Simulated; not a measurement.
The system is Al2O3.

```
Al O
1.0
     2.39880    1.38495    4.46271
    -2.39880    1.38495    4.46271
     0.00000   -2.76990    4.46271
Al O
4 6
Direct
  0.69320 0.69320 0.69320
  0.30680 0.30680 0.30680
  0.50000 0.50000 0.50000
  0.00000 0.00000 0.00000
  0.10797 0.39604 0.72036
  0.27964 0.89203 0.60396
  0.60396 0.27964 0.89203
  0.39604 0.72036 0.10797
  0.72036 0.10797 0.39604
  0.89203 0.60396 0.27964
```

Measurements of this composition are mostly on another form, of space group No. 167.

Program: an electronic-structure code. Alike in all runs: task band structure; potentials or basis built-in PAW; no spin polarisation; cell as given; k mesh 5 × 5 × 5; smearing fermi-dirac 0.05 eV.

Q: Order these runs on this cell by their pressure, lowest first.
A. level r2SCAN; cutoff (eV) 500
B. level PBEsol; cutoff (eV) 420
C. level revPBE; cutoff (eV) 420

A: A (0.8 GPa), B (2.8 GPa), C (11.8 GPa).

Caveats: the PAW data sets come from PBE, with cores solved anew for the run's functional, which leaves a small shift of forces and pressure.

Wall-clock times with 10 atoms in the input: revPBE band structure, 4.3 s; PBEsol band structure, 6.2 s; r2SCAN band structure, 12 s. They ran on 4 threads of Arm Neoverse V2. The times give a sense of scale, and aren't a controlled comparison. The hosts were shared with other jobs. The program was a development build.
